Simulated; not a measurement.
BaZrO3:

```
Ba Zr O
1.0
     4.19134    0.00000    0.00000
     0.00000    4.19134    0.00000
     0.00000    0.00000    4.19134
Ba Zr O
1 1 3
Direct
  0.00000 0.00000 0.00000
  0.50000 0.50000 0.50000
  0.50000 0.50000 0.00000
  0.50000 0.00000 0.50000
  0.00000 0.50000 0.50000
```

Program: an electronic-structure code. Alike in all runs: potentials or basis all-electron LAPW, scalar-relativistic; no spin polarisation; cell as given; k mesh 6 × 6 × 6; smearing fermi-dirac 0.05 eV.

Problem. Order these runs on this cell by their pressure, lowest first.
A. level PBEsol; cutoff (eV) 346; basis error allowed 0.001 eV/atom
B. level PBE; cutoff (eV) 320; basis error allowed 0.002 eV/atom
C. level LDA; cutoff (eV) 319; basis error allowed 0.002 eV/atom
D. level r2SCAN; cutoff (eV) 320; basis error allowed 0.002 eV/atom

Solution. C (-5.1 GPa), A (-1.2 GPa), D (1.6 GPa), B (4.0 GPa).

Not every run made on this cell is shown here.

Time and hardware: 4 timed runs behind this (inputs of 5 atoms) needed 9.4 to 55 s of wall time each, on 4 threads of AMD EPYC (Zen 3) or Arm Neoverse V2. The hosts were shared with other jobs. The program was a development build.
